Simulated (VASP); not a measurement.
Crystal: IrW.

```xyz
4
Lattice="4.4520 0.0000 0.0000 0.0000 2.7600 0.0000 0.0000 0.0000 4.8110" Properties=species:S:1:pos:R:3 pbc="T T T"
Ir    3.3390    1.3800    1.6021
Ir    1.1130    1.3800    3.2089
W     3.3390    0.0000    4.0076
W     1.1130    0.0000    0.8034
```

| Item | Value |
| --- | --- |
| Program | VASP 6.6.1 |
| Task | relaxation of cell and atoms |
| Functional | AM05 |
| Potentials or basis | VASP PAW PBE potentials, release 64 (Ir, W_sv) |
| Cutoff | 600 eV |
| k mesh | 6 × 10 × 6 |
| Occupations | gaussian, width 0.1 eV |
| Spin | no spin polarisation |

At the start: pressure -3.2 GPa; volume 14.78 Å³/atom.

Q: How do energy, volume and symmetry change on relaxing?

A: Over 16 steps the energy falls by 15.0 meV/atom and the volume is 14.66 Å³/atom (-0.8 %); space group Pmma (No. 51, to 0.05 Å).

The path:
```tsv
step	energy change (eV)	largest force (eV/Å)	pressure (GPa)	volume (Å³)
1	0.0000	0.8843	-3.22	59.12
2	0.0295	0.1948	14.14	56.61
3	-0.0300	0.5535	3.59	58.05
4	-0.0571	0.2157	-0.67	58.78
5	-0.0590	0.1013	0.15	58.62
6	-0.0597	0.0332	-0.39	58.70
7	-0.0597	0.0417	-0.33	58.69
8	-0.0596	0.0200	0.58	58.55
9	-0.0598	0.0164	0.10	58.63
10	-0.0598	0.0097	-0.03	58.65
11	-0.0598	0.0091	-0.02	58.64
12	-0.0598	0.0092	-0.02	58.64
13	-0.0598	0.0092	0.03	58.63
14	-0.0598	0.0093	0.02	58.64
15	-0.0598	0.0089	0.00	58.64
16	-0.0598	0.0037	-0.01	58.64
```

Final structure:
```xyz
4
Lattice="4.4345 0.0000 0.0000 0.0000 2.7571 0.0000 0.0000 0.0000 4.7962" Properties=species:S:1:pos:R:3 pbc="T T T"
Ir    3.3259    1.3786    1.5491
Ir    1.1086    1.3786    3.2471
W     3.3259    0.0000    3.9672
W     1.1086    0.0000    0.8289
```

Caveat: the PAW data sets were made with another functional, which shifts forces and pressure a little.

Timing: the AM05 cell relaxation behind this (4 atoms in its input) took 15 min on one MPI rank of AMD EPYC 7R13 (Zen 3). Command: `mpirun -np 1 vasp_std > vasp.out`. The host was shared, so the time is rough.
